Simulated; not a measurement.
# V: the effect of fixed moment

The system is V.

```
CELL_PARAMETERS angstrom
2.60429 0.00000 0.00000
-1.30215 2.25538 0.00000
0.00000 0.00000 4.72334
ATOMIC_POSITIONS crystal
V 0.33333 0.66667 0.25000
V 0.66667 0.33333 0.75000
```

This isn't the form of V at room conditions, which is bcc.

Alike in all runs:

| Item | Value |
| --- | --- |
| Program | unnamed code |
| Task | single point |
| Functional | PBE |
| Potentials or basis | built-in PAW |
| Cutoff | 420 eV (not typed: the program's choice for these potentials) |
| k mesh | 10 × 10 × 5 |
| Occupations | fermi-dirac, width 0.05 eV |

| fixed moment | spin | starting moments | energy over the lowest run (meV/atom) | pressure (GPa) |
| --- | --- | --- | --- | --- |
| 0 | collinear spin, program default start | - | 0.0 | -0.3 |
| 1 | collinear spin, ferromagnetic start | [0.5, 0.5] μB | 21.4 | 0.6 |
| 2 | collinear spin, ferromagnetic start | [1.0, 1.0] μB | 95.6 | 3.8 |
| 3 | collinear spin, ferromagnetic start | [1.5, 1.5] μB | 273.6 | 8.9 |
| 4 | collinear spin, ferromagnetic start | [2.0, 2.0] μB | ? | ? |
| 5 | collinear spin, ferromagnetic start | [2.5, 2.5] μB | 896.3 | 25.1 |
| 6 | collinear spin, ferromagnetic start | [3.0, 3.0] μB | 1357.5 | 36.2 |
| 8 | collinear spin, ferromagnetic start | [4.0, 4.0] μB | 2763.6 | 63.4 |

What does the run with fixed moment 4 give?

Energy over the lowest run 551.2 meV/atom; pressure 16.1 GPa.

Worked out: A parabola through the other rows of the energy over the lowest run, of slope 337 meV/atom per unit of fixed moment there, gives 525.4 meV/atom, against the run's 551.2. A parabola through the other rows of the pressure, of slope 8.01 GPa per unit of fixed moment there, gives 16.1 GPa, against the run's 16.1.

Caveats: the total moment is fixed, so each spin has its own Fermi level; the thresholds are loose for stress; the pressure on the cell as given is tens of GPa (some runs).

Time and hardware: 8 timed runs behind this (PBE single point; inputs of 2 atoms) took 1 to 2.1 s of wall time each (median 1.6 s), on 2 threads of Arm Neoverse V2. Launch command: `dft run input.yaml --threads 2 --pin off --max-ram 5632MiB --backend cpu --events-out ev --progress --plain --runs-dir out`. The hosts were shared with other jobs. The program was a development build.
